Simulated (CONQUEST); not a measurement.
A run of CONQUEST 1.3:

Contents of Conquest_input:

```
IO.Title LaS
IO.Coordinates coords.dat
IO.FractionalAtomicCoords T
IO.Iprint 2
IO.Iprint_init 1
General.NumberOfSpecies 2
General.PseudopotentialType hamann
General.DistanceUnits A
General.FunctionalType 3
General.DifferentFunctional T
AtomMove.TypeOfRun static
AtomMove.FullStress T
Grid.GridCutoff 120
DM.SolutionMethod diagon
Diag.MPMesh T
Diag.GammaCentred T
Diag.MPMeshX 5
Diag.MPMeshY 5
Diag.MPMeshZ 4
Diag.kT 0.00099223
minE.SCTolerance 1e-6
SC.MaxIters 100
IO.AtomChargeOutput T
IO.DumpChargeDensity T
IO.DumpTotPot T
%block ChemicalSpeciesLabel
1 138.910 La
2 32.070 S
%endblock
```

The input coords.dat:

```
    4.1394030970     0.0000000000     0.0000000000
    0.0000000000     4.1394030970     0.0000000000
    0.0000000000     0.0000000000     5.8540000000
4
  0.0233565000   0.9593225000   0.9771825000 1 T T T
  0.5233565000   0.4593225000   0.4771825000 1 T T T
  0.4776855000   0.4979925000   0.0046285000 2 T T T
  0.9776855000   0.9979925000   0.5046285000 2 T T T
```

Potentials or basis: PseudoDojo NC PBEsol, DZP, grid cutoff 120 Ha.

Command:

```bash
$ Conquest
```

Hardware: 1 thread of Intel(R) Xeon(R) Platinum 8488C (Sapphire Rapids), on a shared host.

Task: How long does it take, and how much memory?

Result: It took 71 s on 1 thread of Intel(R) Xeon(R) Platinum 8488C (Sapphire Rapids), with other jobs on the host, peak memory 1 GiB. Counts: scf iterations 7, k points 51, basis 92.
